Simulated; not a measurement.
ZnSe: what symmetry allows forces and stress to be

```yaml
crystal:
  lattice:
    - [3.83075, 0.19896, 0.13882]
    - [-1.74307, 3.01910, 0.00001]
    - [0.22777, 0.13151, 6.68437]
  atoms:
    - { symbol: Zn, position: [0.31905, 0.65953, 0.99981] }
    - { symbol: Zn, position: [0.68679, 0.34339, 0.49970] }
    - { symbol: Se, position: [0.33661, 0.66830, 0.37683] }
    - { symbol: Se, position: [0.65756, 0.32878, 0.89366] }
```

Theory: DFT PBEsol, scalar-relativistic, plane waves, PAW.

Settings: cutoff 420 eV, Γ-centred mesh 9×9×4 on the computed 4-atom cell, Gaussian smearing of 0.02 eV; no spin polarisation.

This distorted cell has space group Cm, with 2 operations.

Without a calculation: in which directions can each atom feel a force?

A force must be left unchanged by every operation that keeps its atom in place, so it lies in the space that those operations leave fixed. Atoms that the group maps onto each other feel forces of one size.
```json
{"atom": "Zn1", "site symmetry": "m", "operations at the site": "2", "equivalent to atom": "1", "allowed force (Cartesian)": "in the plane normal to (-0.50, 0.87, 0.00)"}
{"atom": "Zn2", "site symmetry": "m", "operations at the site": "2", "equivalent to atom": "2", "allowed force (Cartesian)": "in the plane normal to (-0.50, 0.87, 0.00)"}
{"atom": "Se3", "site symmetry": "m", "operations at the site": "2", "equivalent to atom": "3", "allowed force (Cartesian)": "in the plane normal to (-0.50, 0.87, 0.00)"}
{"atom": "Se4", "site symmetry": "m", "operations at the site": "2", "equivalent to atom": "4", "allowed force (Cartesian)": "in the plane normal to (-0.50, 0.87, 0.00)"}
```

That leaves 8 independent force components of 12, tied by 2 conditions that the forces sum to zero, so 6 remain. A relaxation in this cell that keeps the symmetry moves the atoms in these directions alone.

And the stress tensor?

It must be invariant under the point group, which leaves 4 independent components. Linear relations between components hold in this frame.

Do the computed values obey this?

Yes. Forces (eV/Å):
```
Zn1 -1.674 -0.967  1.429
Zn2  0.066  0.038  1.102
Se3 -0.213 -0.123 -0.572
Se4  1.821  1.051 -1.959
```

Stress (GPa, compression positive, xx yy zz yz xz xy): 15.72 24.14 0.65 -2.01 -3.48 -7.30. The program imposes the same operations on density, forces and stress, so this confirms the analysis and is no independent test of the calculation.

This wurtzite form isn't the usual stable structure of the compound.

Run time: the PBEsol single point behind this (4 atoms in its input) took 21 s of wall time on one thread (processor not recorded). The program was a development build.
